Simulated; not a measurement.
Cell and atoms are relaxed with the symmetry kept. Start:

```cif
data_structure
_symmetry_space_group_name_H-M 'P 1'
_symmetry_Int_Tables_number 1
_cell_length_a 3.0148
_cell_length_b 3.0148
_cell_length_c 3.0148
_cell_angle_alpha 90.000
_cell_angle_beta 90.000
_cell_angle_gamma 90.000
_cell_volume 27.40
loop_
_atom_site_label
_atom_site_type_symbol
_atom_site_fract_x
_atom_site_fract_y
_atom_site_fract_z
_atom_site_occupancy
Cu1 Cu 0.00000 0.00000 0.00000 1
Pd1 Pd 0.50000 0.50000 0.50000 1
```

Computed with DFT PBE+D3(BJ), scalar-relativistic, plane waves, PAW.

Plane waves to 420 eV, a k mesh through Γ of 14×14×14 on the computed 2-atom cell and Gaussian smearing (0.10 eV); no spin polarisation.

What does it relax to?

The volume decreases by 0.63 Å³/atom to 13.07 Å³/atom, and the energy falls by 15.1 meV/atom. Final structure:
Space group Pm-3m (No. 221). a = 2.968 Å, b = 2.968 Å, c = 2.968 Å, α = 90.00°, β = 90.00°, γ = 90.00°
```tsv
atom	site	symmetry	x	y	z
Cu	1a	m-3m	0.0000	0.0000	0.0000
Pd	1b	m-3m	0.5000	0.5000	0.5000
```

The PBE+D3(BJ) cell relaxation behind this (2 atoms in its input) needed 19 s (wall time) on one thread (processor not recorded). Launch command: `dft run input.yaml --threads 1 --pin off --max-ram 2560MiB --backend cpu --events-out ev --progress --plain --runs-dir out`. The program was a development build.
